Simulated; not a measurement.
# Property card for BaNi2P2

Computed with DFT PBE, scalar-relativistic, plane waves, PAW.

Settings: cutoff 420 eV, Γ-centred mesh 12×12×12 on the computed 5-atom cell, Gaussian smearing of 0.10 eV; no spin polarisation.

The structure is relaxed at this level of theory with its symmetry kept. Whether it is the stable form of this composition wasn't checked.

```xyz
5
Lattice="-1.9658 1.9658 5.9962 1.9658 -1.9658 5.9962 1.9658 1.9658 -5.9962" Properties=species:S:1:pos:R:3 pbc="T T T"
Ba    0.0000    0.0000    0.0000
Ni    0.0000    1.9658    2.9981
Ni    1.9658    0.0000    2.9981
P     0.0000    0.0000    7.8949
P     0.0000    0.0000    4.0975
```

```json
{
  "Space group": "I4/mmm (No. 139)",
  "Volume per atom": "18.54 Å³",
  "Formation energy from the elements' standard states (uncorrected)": "-0.813 eV/atom",
  "Kohn–Sham band gap": "none (metal)",
  "Density of states at the Fermi level": "3.66 states/eV per cell",
  "Löwdin character within 0.5 eV of the Fermi level": "Ni 3d 43 %, P 3p 37 %, unprojected 15 %",
  "Bader charges (e)": "Ba (1 in the cell) 1.26, Ni (2 in the cell) 0.10, P (2 in the cell) -0.72"
}
```

Spin-orbit coupling is left out, which matters for the bands of heavy elements. Spin polarisation was left out, and a magnetic state may lie lower.

A ferromagnetic start lost its moments in a first run, so spin was left out; other magnetic orders weren't tried.

Cost: 1 run of about 3.2 core-minutes, on Arm Neoverse V1 (shared hosts).